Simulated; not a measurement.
**How much do the gradients of Ca2BN2Cl depend on the method?**

Cell: a COD entry, its atoms then relaxed with PBE in this cell.

Space group Pnma (No. 62); a = 11.6576, b = 3.8910, c = 8.9650 Å.

| site | Wyckoff | site symmetry | x | y | z |
| --- | --- | --- | --- | --- | --- |
| Ca1 | 4c | .m. | 0.6704 | 0.2500 | 0.4500 |
| Ca5 | 4c | .m. | 0.0897 | 0.2500 | 0.6089 |
| B | 4c | .m. | 0.3346 | 0.2500 | 0.8183 |
| N13 | 4c | .m. | 0.2865 | 0.2500 | 0.6829 |
| N17 | 4c | .m. | 0.8780 | 0.2500 | 0.5419 |
| Cl | 4c | .m. | 0.4394 | 0.2500 | 0.3473 |

One atom of each set is listed.

First run. Computed with an electronic-structure code: DFT, PBE, plane waves and PAW, scalar-relativistic, 420 eV cutoff, Γ-centred 3×7×3 k-points, Fermi–Dirac smearing 0.02 eV.

```json
{"site": "Ca1", "V_zz (10²¹ V/m²)": "-3.41", "η": "0.42"}
{"site": "Ca5", "V_zz (10²¹ V/m²)": "3.22", "η": "0.76"}
{"site": "B", "V_zz (10²¹ V/m²)": "-3.41", "η": "0.03"}
{"site": "N13", "V_zz (10²¹ V/m²)": "0.91", "η": "0.23"}
{"site": "N17", "V_zz (10²¹ V/m²)": "0.59", "η": "0.27"}
{"site": "Cl", "V_zz (10²¹ V/m²)": "-1.69", "η": "0.61"}
```

Second run. The same atoms and settings, except that the functional is r2SCAN and the cutoff is 500 eV.

(1) What does the second run give?

Answers

(1) 

```csv
site,V_zz,η,change of V_zz
Ca1,-3.45,0.43,-0.04
Ca5,3.25,0.77,+0.03
B,-3.58,0.03,-0.17
N13,0.90,0.05,-0.01
N17,0.49,0.19,-0.10
Cl,-1.67,0.62,+0.02
```

The largest change of V_zz is on B, from -3.41 to -3.58. In per cent, |V_zz| changes by +1 on Ca, +5 on B, -17 to -1 on N, -1 on Cl (all sites that start above 0.5). Where |V_zz| stays above 0.1, η moves most on N13, from 0.23 to 0.05.

For the second run: The largest force is 0.4 eV/Å, so the atoms aren't at the calculated equilibrium and relaxing them would move these values.

Timing: of two timed runs behind this (inputs of 24 atoms), the shorter took 2.7 min of wall time and the longer 3.2 min, on one thread of Arm Neoverse V1. Launch command: `dft run input.yaml --threads 1 --pin off --max-ram 3072MiB --backend cpu --events-out ev --progress --plain --runs-dir out`. The hosts were shared, so the times are rough. The program was a development build.
